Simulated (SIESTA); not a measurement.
Crystal: TiAu.

```
CELL_PARAMETERS angstrom
3.25400 0.00000 0.00000
0.00000 3.25400 0.00000
0.00000 0.00000 3.25400
ATOMIC_POSITIONS crystal
Au 0.00000 0.00000 0.00000
Ti 0.50000 0.50000 0.50000
```

Measurements of this composition are mostly on another form, of space group No. 51.

| Item | Value |
| --- | --- |
| Program | SIESTA 5.4.2 |
| Task | relaxation of cell and atoms |
| Functional | BLYP |
| Potentials or basis | PseudoDojo 0.4 standard (PBE files) |
| Basis | DZP (energy shift 0.003 Ry; two zetas on semicore shells) |
| Grid cutoff | 800 Ry |
| Energy shift | 0.003 Ry |
| k mesh | 6 × 6 × 6 |
| Occupations | fermi-dirac, width 0.05 eV |
| Spin | no spin polarisation |

At the start: pressure 8.3 GPa; volume 17.23 Å³/atom.

Task: Where does the relaxation end?

Result: Over 4 steps the energy falls by 24.4 meV/atom and the volume is 18.27 Å³/atom (+6.1 %); space group Pm-3m (No. 221, to 0.05 Å).

The path:
```csv
step,energy change (eV),largest force (eV/Å),pressure (GPa),volume (Å³)
1,0.0000,0.0000,8.32,34.46
2,-0.0278,0.0000,5.33,35.12
3,-0.0488,0.0000,0.46,36.41
4,-0.0488,0.0000,0.00,36.54
```

Final structure:
```
CELL_PARAMETERS angstrom
3.31842 0.00000 0.00000
0.00000 3.31842 0.00000
0.00000 0.00000 3.31842
ATOMIC_POSITIONS crystal
Au 0.00000 0.00000 0.00000
Ti 0.50000 0.50000 0.50000
```

Caveat: short orbitals over semicore shells can move pressures by several GPa; the potentials were made for another functional, which shifts forces and pressure; the basis of atomic orbitals isn't converged, which shifts pressures, moduli and gaps.

The BLYP cell relaxation behind this (2 atoms in its input) needed 3.7 min of wall time on one thread of Intel Xeon Platinum 8375C (Ice Lake). The host was shared with other jobs, which can slow a run.
